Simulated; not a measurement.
Ti: the effect of functional

Ti:

```xyz
1
Lattice="0.0000 2.0434 2.0434 2.0434 0.0000 2.0434 2.0434 2.0434 0.0000" Properties=species:S:1:pos:R:3 pbc="T T T"
Ti    0.0000    0.0000    0.0000
```

This isn't the form of Ti at room conditions, which is hcp.

The cell isn't the ideal one: volume scaled by 1.02.

Alike in all runs:

| Property | Result |
| --- | --- |
| Program | unnamed code |
| Task | single point |
| Potentials or basis | all-electron LAPW, scalar-relativistic |
| Cutoff | 221 eV (chosen from the basis error) |
| Basis error allowed | 0.001 eV/atom |
| k mesh | 11 × 11 × 11 |
| Occupations | fermi-dirac, width 0.05 eV |
| Spin | no spin polarisation |

| functional | pressure (GPa) |
| --- | --- |
| LDA | -7.1 |
| PBEsol | -2.7 |
| r2SCAN | ? |

Q: What does the run with functional r2SCAN give?

A: Pressure 1.9 GPa.

Wall time of the runs: PBEsol single point, 2.2 s; LDA single point, 2.7 s; r2SCAN single point, 3.1 s. They ran on one thread of AMD EPYC 7R13 (Zen 3). This isn't a like-for-like benchmark. The hosts were shared with other jobs. The program was a development build.
